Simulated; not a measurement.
# ZrS: enthalpy against pressure

ZrS, Fm-3m, a = 5.166 Å. The structure is a COD entry; whether it is the stable form wasn't checked. The program: PBEsol, PAW, 420 eV, Γ-centred 14×14×14 mesh on 2 atoms, Gaussian smearing 0.10 eV; no spin polarisation. Cell and atoms are relaxed at each pressure, and no other structure is tried, so the rows at high pressure may lie past a change of phase. y is the enthalpy over the state at zero pressure; there V0 = 17.235 Å³/atom. The pressures are the targets, met within 0.06 GPa.

```tsv
P (GPa)	y (eV/atom)
-3.0	-0.3260
0.0	0.0000
3.0	0.3195
8.0	?
15.0	1.5435
30.0	2.9794
60.0	5.6280
```

Fit y = c1 P + c2 P² + c3 P³ to the other rows, say what c1 and c2 mean, and predict the missing value.

Least squares on the rows shown. y = 0.10726 P − 0.00030641 P² + 1.3681×10⁻⁶ P³. Since dH/dP = V, c1 is V0: 0.10726 eV/GPa × 160.2 = 17.183 Å³ against 17.235; c2 = −V0/(2B0) gives B0 = 175 GPa, where a Birch–Murnaghan fit to the volumes of the same runs (not shown) gives 148 GPa: a cubic over this range folds the higher terms into c2. At P = 8.0 the fit asked for gives 0.8392 eV/atom. The run gave 0.8392 eV/atom, the same to the digits shown.

The mesh isn't the same in all rows (14×14×14, 16×16×16).

Time and hardware: 7 of the runs behind this (inputs of 2 atoms) needed 8.6 to 41 s of wall time each (median 29 s), on one thread of Intel Xeon 6975P-C (Granite Rapids) or Intel Xeon at 2.5 GHz (Skylake/Cascade Lake). Among them: PBEsol cell relaxation, 8.6 s. The hosts were shared with other jobs. The program was a development build.
